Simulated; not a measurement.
# LiPd: pressure against volume per atom

Periodic Kohn-Sham DFT of a crystal at fixed atoms; pressure and stress are positive in compression; the energy is the free energy less that of spherical unpolarised free atoms; site moments are those in the method's own spheres, positive along +z. The results are calculated, by an electronic-structure code.

Cell of the first row (space group P-6m2, No. 187):
```
cell vectors (Å)
   2.7105     0.0000     0.0000
  -1.3553     2.3474     0.0000
   0.0000     0.0000     4.0643
atoms (fractions of the cell vectors)
Li  0.66667  0.33333  0.00000
Pd  0.00000  0.00000  0.50000
```

Settings of every row: method frozen-core PAW; functional PBEsol; relativity scalar; k mesh 14x14x8; filling fermi-dirac; smearing width 0.05 eV; wave cutoff 420 eV; paw set soft_2.

Atom start moment: 0 on all atoms.

Limits: PAW files made with PBE.

| row | volume per atom (Å³) | pressure (GPa) |
| --- | --- | --- |
| 1 | 12.93 | ? |
| 2 | 13.205 | 1.961 |
| 3 | 13.48 | -0.079 |
| 4 | 13.617 | -1.01 |
| 5 | 13.755 | -1.886 |
| 6 | 13.893 | -2.711 |
| 7 | 14.03 | -3.487 |
| 8 | 14.305 | -4.905 |
| 9 | 14.58 | -6.16 |

Question: what pressure should row 1 give?

Worked fit of pressure. Take u = (V_r/V)^(2/3) − 1 with V_r = 13.824 Å³ an atom, which is twice the finite (Eulerian) strain; such expansions in the strain, on which the Birch-Murnaghan equation of state is built, carry the rest volume and the bulk modulus. The shown rows have u = 0.03101, 0.01694, 0.01011, 0.00334, -0.00331, -0.00981, -0.02254, -0.03487. Least squares give pressure = −2.3065 + 124.283 × u + 413.26 × u² + 535 × u³ GPa; a parabola predicts inner rows, each left out in turn, worse (root mean square 0.0053 against 0.0025 GPa). The rows lie off it by 0.000, 0.001, -0.003, 0.001, 0.002, -0.001, -0.001, 0.000. The pressure vanishes at u = 0.0175, or V = 13.47 Å³ an atom, and there the bulk modulus at fixed shape and fractions is B = −V dP/dV = (2/3)(1 + u) dP/du = 94.5 GPa. Letting shape and atoms relax would as a rule lower it, by much in layered, chain or molecular crystals. The withheld row has u = 0.04558, so the fit gives −2.3065 + 124.283 × (0.04558) + 413.26 × (0.04558)² + 535 × (0.04558)³ = 4.268 GPa.

The calculation gave 4.262 GPa. The fit lies 0.006 GPa (0.058 % of the column's range) above it; its largest miss of a shown row is 0.003 GPa. This row lies beyond the range of the fit.

Cost: 9 timed runs behind this (inputs of 2 atoms) took 4.7 to 17 s of wall time each (median 5.2 s), on one thread of Arm Neoverse V1. Launch command: `dft run input.yaml --threads 1 --pin off --max-ram 3072MiB --backend cpu --events-out ev --progress --plain --runs-dir out`. The hosts were shared, and the program was a development build.
